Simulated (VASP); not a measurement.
# TaS2 (P6_3/mmc) in VASP: a series of runs, part 2 of 2

VASP 6.6.1. The steps go on from the part before.

### Step 3. Single point, PBEsol+U, collinear spin, antiferromagnetic start

The input, INCAR:

```
PREC = Accurate ; ENCUT = 520
EDIFF = 1E-6 ; ISMEAR = 0
SIGMA = 0.05 ; LREAL = False
LASPH = True ; NELM = 80
ALGO = Normal ; ISIF = 2
LWAVE = False ; LCHARG = True
ISPIN = 2 ; MAGMOM = 0.5 -0.5 0 0 0 0
LORBIT = 11 ; LMAXMIX = 4
LDAU = True ; LDAUTYPE = 2
LDAUL = 2 -1 ; LDAUU = 2 0
LDAUJ = 0 0 ; LDAUPRINT = 1
GGA = PS ; LELF = True
LVHAR = True ; NBANDS = 36
```

The input, KPOINTS:

```
Automatic mesh
0
Gamma
  8 8 2
```

The input, POSCAR:

```
TaS2
1.0
    3.3140005200      0.0000000000      0.0000000000
   -1.6570002600      2.8700086400      0.0000000000
    0.0000000000      0.0000000000     12.0969990500
Ta S
2 4
Direct
    0.0000000000      0.0000000000      0.2500000000
    0.0000000000      0.0000000000      0.7500000000
    0.3333333333      0.6666666667      0.1212000000
    0.6666666667      0.3333333333      0.6212000000
    0.3333333333      0.6666666667      0.3788000000
    0.6666666667      0.3333333333      0.8788000000
```

Potentials or basis: VASP PAW PBE potentials, release 64 (Ta_pv, S).

Run with:

```bash
$ cat potpaw_PBE.64/Ta_pv/POTCAR potpaw_PBE.64/S/POTCAR > POTCAR
$ mpirun -np 1 vasp_std > vasp.out
```

OUTCAR:

```text
PREC = Accurate
   ENCUT = 520
   EDIFF = 1E-6
   ISMEAR = 0
   LREAL = False
   LASPH = True
   NELM = 80
   ISIF = 2
   ISPIN = 2
   LORBIT = 11
   GGA = PS

 ion  position               nearest neighbor table
   1  0.000  0.000  0.250-   3 2.47   5 2.47   3 2.47   5 2.47   3 2.47   5 2.47
   2  0.000  0.000  0.750-   4 2.47   6 2.47   4 2.47   6 2.47   4 2.47   6 2.47
   3  0.333  0.667  0.121-   1 2.47   1 2.47   1 2.47
   4  0.667  0.333  0.621-   2 2.47   2 2.47   2 2.47
   5  0.333  0.667  0.379-   1 2.47   1 2.47   1 2.47
   6  0.667  0.333  0.879-   2 2.47   2 2.47   2 2.47

  LATTYP: Found a hexagonal cell.
 ALAT       =     3.3140005200
 C/A-ratio  =     3.6502707157

  Lattice vectors:

 A1 = (   3.3140005200,   0.0000000000,   0.0000000000)
 A2 = (  -1.6570002600,   2.8700086400,   0.0000000000)
 A3 = (   0.0000000000,   0.0000000000,  12.0969990500)

Analysis of symmetry for initial positions (statically):
=====================================================================
 Subroutine PRICEL returns:
 Original cell was already a primitive cell.

 Routine SETGRP: Setting up the symmetry group for a
 hexagonal supercell.

 Subroutine GETGRP returns: Found 24 space group operations
 (whereof 12 operations were pure point group operations)
 out of a pool of 24 trial point group operations.

The static configuration has the point symmetry D_3d.
 The point group associated with its full space group is D_6h.

Analysis of symmetry for dynamics (positions and initial velocities):
=====================================================================
 Subroutine PRICEL returns:
 Original cell was already a primitive cell.

 Routine SETGRP: Setting up the symmetry group for a
 hexagonal supercell.

 Subroutine GETGRP returns: Found 24 space group operations
 (whereof 12 operations were pure point group operations)
 out of a pool of 24 trial point group operations.

The dynamic configuration has the point symmetry D_3d.
[... 250 lines left out ...]
  band No.  band energies     occupation
      1     -30.1294      1.00000
      2     -30.0326      1.00000
      3     -30.0109      1.00000
      4     -30.0109      1.00000
      5     -29.8919      1.00000
      6     -29.8919      1.00000
[... 749 lines left out ...]
     34      11.5751      0.00000
     35      12.5261      0.00000
 Fermi energy:         4.8505208105

 spin component 2

 k-point     1 :       0.0000    0.0000    0.0000
  band No.  band energies     occupation
      1     -30.1294      1.00000
      2     -30.0326      1.00000
      3     -30.0109      1.00000
      4     -30.0109      1.00000
      5     -29.8919      1.00000
      6     -29.8919      1.00000
[... 749 lines left out ...]
     34      11.5751      0.00000
     35      12.5261      0.00000
 [bands above 35 left out]

------------------------ aborting loop because EDIFF is reached ----------------------------------------

  FORCE on cell =-STRESS in cart. coord.  units (eV):
  Direction    XX          YY          ZZ          XY          YZ          ZX
  --------------------------------------------------------------------------------------
  -------------------------------------------------------------------------------------
  Total        0.4146076      0.4146076      1.0456391      0.0000000      0.0000000     -0.0000000
  in kB        5.7734366      5.7734366     14.5605896      0.0000000      0.0000000     -0.0000000
  external PRESSURE =       8.7024876 kB  Pullay stress =       0.0000000 kB

 VOLUME and BASIS-vectors are now :
 -----------------------------------------------------------------------------
  energy-cutoff  :      520.00
  volume of cell :      115.06
      direct lattice vectors                 reciprocal lattice vectors
     3.314000520  0.000000000  0.000000000     0.301750104  0.174215503  0.000000000
    -1.657000260  2.870008640  0.000000000     0.000000000  0.348431007  0.000000000
     0.000000000  0.000000000 12.096999050     0.000000000  0.000000000  0.082665130

 POSITION                                       TOTAL-FORCE (eV/Angst)
 -----------------------------------------------------------------------------------
      0.00000      0.00000      3.02425        -0.000000      0.000000     -0.000000
      0.00000      0.00000      9.07275         0.000000     -0.000000     -0.000000
     -0.00000      1.91334      1.46616         0.000000     -0.000000     -0.140306
      1.65700      0.95667      7.51466         0.000000     -0.000000     -0.140306
     -0.00000      1.91334      4.58234         0.000000      0.000000      0.140306
      1.65700      0.95667     10.63084        -0.000000      0.000000      0.140306
 -----------------------------------------------------------------------------------
    total drift:                                0.000000      0.000000      0.000000

  FREE ENERGIE OF THE ION-ELECTRON SYSTEM (eV)
  ---------------------------------------------------
  free  energy   TOTEN  =       -45.7225134580 eV

  energy  without entropy=      -45.7187490937  energy(sigma->0) =      -45.72063128

 total charge

# of ion       s       p       d       tot
------------------------------------------
    1        0.307   6.226   2.241   8.773
    2        0.307   6.226   2.241   8.773
    3        1.346   2.371   0.000   3.717
    4        1.346   2.371   0.000   3.717
    5        1.346   2.371   0.000   3.717
    6        1.346   2.371   0.000   3.717
--------------------------------------------------
tot          5.997  21.935   4.481  32.413

 magnetization (x)

# of ion       s       p       d       tot
------------------------------------------
    1        0.003   0.006   0.176   0.185
    2       -0.003  -0.006  -0.176  -0.185
    3        0.000   0.008   0.000   0.008
    4       -0.000  -0.008   0.000  -0.008
    5        0.000   0.008   0.000   0.008
    6       -0.000  -0.008   0.000  -0.008
--------------------------------------------------
tot          0.000   0.000   0.000   0.000
```

OSZICAR:

```text
N       E                     dE             d eps       ncg     rms          rms(c)
DAV:   1     0.343669604301E+03    0.34367E+03   -0.22800E+04  2952   0.120E+03
DAV:   2    -0.289742079883E+02   -0.37264E+03   -0.35574E+03  3516   0.310E+02
DAV:   3    -0.486918676226E+02   -0.19718E+02   -0.19421E+02  3592   0.677E+01
DAV:   4    -0.490521018477E+02   -0.36023E+00   -0.35916E+00  3504   0.992E+00
DAV:   5    -0.490593096704E+02   -0.72078E-02   -0.72059E-02  3464   0.142E+00    0.278E+01
DAV:   6    -0.459887955286E+02    0.30705E+01   -0.64318E+00  3296   0.150E+01    0.140E+01
DAV:   7    -0.457488435715E+02    0.23995E+00   -0.14287E+00  3140   0.559E+00    0.472E+00
DAV:   8    -0.457304773403E+02    0.18366E-01   -0.23512E-01  3484   0.239E+00    0.192E+00
DAV:   9    -0.457252975266E+02    0.51798E-02   -0.11549E-02  3468   0.567E-01    0.105E+00
DAV:  10    -0.457226694684E+02    0.26281E-02   -0.79266E-03  3360   0.410E-01    0.441E-01
DAV:  11    -0.457224594430E+02    0.21003E-03   -0.17943E-03  3540   0.212E-01    0.825E-02
DAV:  12    -0.457224904192E+02   -0.30976E-04   -0.62804E-05  3352   0.476E-02    0.420E-02
DAV:  13    -0.457225004983E+02   -0.10079E-04   -0.10219E-05  3252   0.156E-02    0.177E-02
DAV:  14    -0.457225087409E+02   -0.82427E-05   -0.79642E-06  3296   0.120E-02    0.108E-02
DAV:  15    -0.457225107084E+02   -0.19675E-05   -0.15475E-06  2124   0.536E-03    0.780E-03
DAV:  16    -0.457225128442E+02   -0.21358E-05   -0.58554E-06  2936   0.731E-03    0.447E-03
DAV:  17    -0.457225134580E+02   -0.61380E-06   -0.20184E-06  1956   0.430E-03
   1 F= -.45722513E+02 E0= -.45720631E+02  d E =-.376436E-02  mag=    -0.0000
```

Run time: 90 s. Hardware: 1 thread of Intel Xeon 6975P-C (Granite Rapids), shared host; peak memory 0.36 GiB.

What came out:

- Free energy: -45.7225 eV
- Pressure: 0.9 GPa
- Largest force: 0.140 eV/Å
- Band gap on the k mesh: none (metal or under the smearing width)
- Net moment: 0.00 μB per cell
- Site moments: Ta +0.18, -0.18; S +0.01, -0.01 μB
- Valence electrons inside the program's atomic spheres: Ta 8.77; S 3.72

Forces in eV/Å, atoms in the order of the input:
```
Ta   0.000  0.000  0.000
Ta   0.000  0.000  0.000
S    0.000  0.000 -0.140
S    0.000  0.000 -0.140
S    0.000  0.000  0.140
S    0.000  0.000  0.140
```

Eigenvalues of the final occupation matrices:
| site | spin | trace | eigenvalues |
| --- | --- | --- | --- |
| site 1 d | 1 | 1.23 | 0.22 0.25 0.25 0.26 0.26 |
| site 1 d | 2 | 1.05 | 0.15 0.19 0.19 0.26 0.26 |
| site 2 d | 1 | 1.05 | 0.15 0.19 0.19 0.26 0.26 |
| site 2 d | 2 | 1.23 | 0.22 0.25 0.25 0.26 0.26 |

Caveat: the PAW data sets were made with another functional, which shifts forces and pressure a little; this functional lacks dispersion, which binds the layers, so the pressure and a relaxed spacing across them are unreliable.
